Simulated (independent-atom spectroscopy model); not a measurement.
**Microprobe k-ratios of PtPb₄**

Material: PtPb₄, density 12.809 g/cm³ (from a cell in the Crystallography Open Database). Simulated microprobe data: single-scattering Monte Carlo (8000 tracks, Dirac elastic cross sections, Joy-Luo stopping), k-ratios against notional pure-element standards, absorption on the way out, no fluorescence or Coster-Kronig feeding. H to Be give no line.

Input settings:

```yaml
task: "epma"
elements: ["Pt", "Pb"]
counts: [1, 4]
density: 12.809   # g/cm^3
beam_energy: 15.0   # keV
take_off_angle: 52.5   # deg
```

Beam 15 keV at normal incidence, take-off angle 52.5°.

```tsv
line	mass share (%)	k-ratio	k / mass fraction	escaping fraction	mean depth (nm)
Pt Mα	19.1	0.185	0.97	0.77	150
Pb Mα	80.9	0.756	0.93	0.77	140
```

Run: 0.37 s of CPU time on 1 thread of Intel(R) Xeon(R) Processor @ 2.60GHz (shared host), peak memory 0.87 GiB. The time includes the standards where they had not yet been cached.
